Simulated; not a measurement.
AlGaN2:

```
Ga Al N
1.0
     3.14528    0.00000    0.00000
    -1.57264    2.72389    0.00000
     0.00000    0.00000    5.09689
Ga Al N
1 1 2
Direct
  0.66667 0.33333 0.49717
  0.00000 0.00000 0.99926
  0.00000 0.00000 0.62816
  0.66667 0.33333 0.11180
```

The cell comes from a database or a generator and needn't be the stable form of this composition.

Base run:

| Property | Result |
| --- | --- |
| Program | unnamed code |
| Functional | r2SCAN |
| Potentials or basis | built-in PAW |
| Cutoff | 500 eV |
| Density cutoff | 2000 eV |
| k mesh | 12 × 12 × 6 |
| Occupations | fixed |
| Spin | no spin polarisation |

Its results: band gap on the k mesh 3.37 eV, direct; pressure -0.4 GPa; largest force 0.081 eV/Å.

Q: After a change of settings the same cell gave: band gap on the k mesh 2.89 eV, direct; pressure -5.0 GPa; largest force 0.178 eV/Å. Which change was it?
A. k mesh from 12 × 12 × 6 to 10 × 10 × 5; occupations from fixed to fermi-dirac, width 0.05 eV; potential files from those of the base run to others of the same set
B. functional from r2SCAN to LDA; cutoff from 500 eV to 420 eV; density cutoff from 2000 eV to 1680 eV; level from r2scan to lda
C. functional from r2SCAN to PBEsol; cutoff from 500 eV to 420 eV; density cutoff from 2000 eV to 1680 eV; level from r2scan to pbesol

A: B.

Caveats: the PAW data sets come from PBE, with cores solved anew for the run's functional, which leaves a small shift of forces and pressure.

Not every run made on this cell is shown here.

Wall times with 4 atoms in the input: PBEsol band structure, 2.9 s on 2 threads; LDA band structure, 2.9 s on 2 threads; r2SCAN band structure (2 runs), 6 to 15 s each on 1 to 2 threads. They ran on AMD EPYC 7R13 (Zen 3) or Intel Xeon at 2.3 GHz. This isn't a like-for-like benchmark. The hosts were shared with other jobs. The program was a development build.
